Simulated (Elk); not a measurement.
Ni: equation of state with PBE

The system is Ni.

```
Ni
1.0
     2.44802    0.00000    0.00000
    -1.22401    2.12005    0.00000
     0.00000    0.00000    4.07281
Ni
2
Direct
  0.66667 0.33333 0.75000
  0.33333 0.66667 0.25000
```

This isn't the form of Ni at room conditions, which is fcc.

```yaml
Program: Elk 11.2.3 (patched build)
Task: equation of state
Functional: PBE
Potentials_or_basis: APW+lo converged
rgkmax: 10
k_mesh: 12 × 12 × 7
Occupations: fermi-dirac, width 0.05 eV
Spin: collinear spin, ferromagnetic start
Seed_fields_in_the_spheres: "[1.0, 1.0] a.u."
```

The equilibrium volume is 10.93 Å³/atom, the bulk modulus at fixed shape and positions is 195 GPa and the pressure derivative of the bulk modulus is 5.0.

Energy against volume, from the lowest point:
```tsv
volume (Å³/atom)	energy (meV/atom)
9.935	66.75
10.146	39.66
10.357	20.22
10.569	7.69
10.780	1.13
10.992	0.00
11.203	3.73
```

All runs of the series together: 18 min on 4 threads of Intel(R) Xeon(R) Platinum 8488C (Sapphire Rapids) (shared host).

Caveat: no other magnetic states were tried; the cell was scaled at fixed shape and fractional positions, which overstates the stiffness of a crystal with free parameters, most of all of layers and chains.
